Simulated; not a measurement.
## LiCNO: what symmetry allows forces and stress to be

```
CELL_PARAMETERS angstrom
1.75167 1.01133 4.78825
-1.75167 1.01133 4.78825
0.00000 -2.02265 4.78825
ATOMIC_POSITIONS crystal
Li 0.00676 0.00676 0.00676
C 0.49660 0.49660 0.49660
N 0.41095 0.41095 0.41095
O 0.58568 0.58568 0.58568
```

Computed with an electronic-structure code, DFT PBEsol, scalar-relativistic, plane waves, PAW.

Plane waves to 420 eV, a k mesh through Γ of 9×9×9 on the computed 4-atom cell and Gaussian smearing (0.02 eV); no spin polarisation.

This distorted cell has space group R3m, with 6 operations.

Problem. Without a calculation: in which directions can each atom feel a force?

Solution. A force must be left unchanged by every operation that keeps its atom in place, so it lies in the space that those operations leave fixed. Atoms that the group maps onto each other feel forces of one size.
```csv
atom,site symmetry,operations at the site,equivalent to atom,allowed force (Cartesian)
Li1,3m,6,1,"along (0.00, 0.00, 1.00)"
C2,3m,6,2,"along (0.00, 0.00, 1.00)"
N3,3m,6,3,"along (0.00, 0.00, 1.00)"
O4,3m,6,4,"along (0.00, 0.00, 1.00)"
```

That leaves 4 independent force components of 12, tied by 1 condition that the forces sum to zero, so 3 remain. A relaxation in this cell that keeps the symmetry moves the atoms in these directions alone.

Problem. And the stress tensor?

Solution. It must be invariant under the point group, which leaves 2 independent components: yz, xz, xy vanish; xx = yy.

Problem. Do the computed values obey this?

Solution. Yes. Forces (eV/Å):
```
Li1  0.000  0.000  0.033
C2   0.000  0.000  0.572
N3   0.000  0.000  3.190
O4   0.000  0.000 -3.796
```

Stress (GPa, compression positive, xx yy zz yz xz xy): -3.88 -3.88 -29.39 0.00 0.00 0.00. The program imposes the same operations on density, forces and stress, so this confirms the analysis and is no independent test of the calculation.

The PBEsol single point behind this (4 atoms in its input) took 4.5 s of wall time on one thread (processor not recorded). Launch command: `dft run input.yaml --threads 1 --pin off --max-ram 1331MiB --backend cpu --events-out ev --progress --plain --runs-dir out`. The program was a development build.
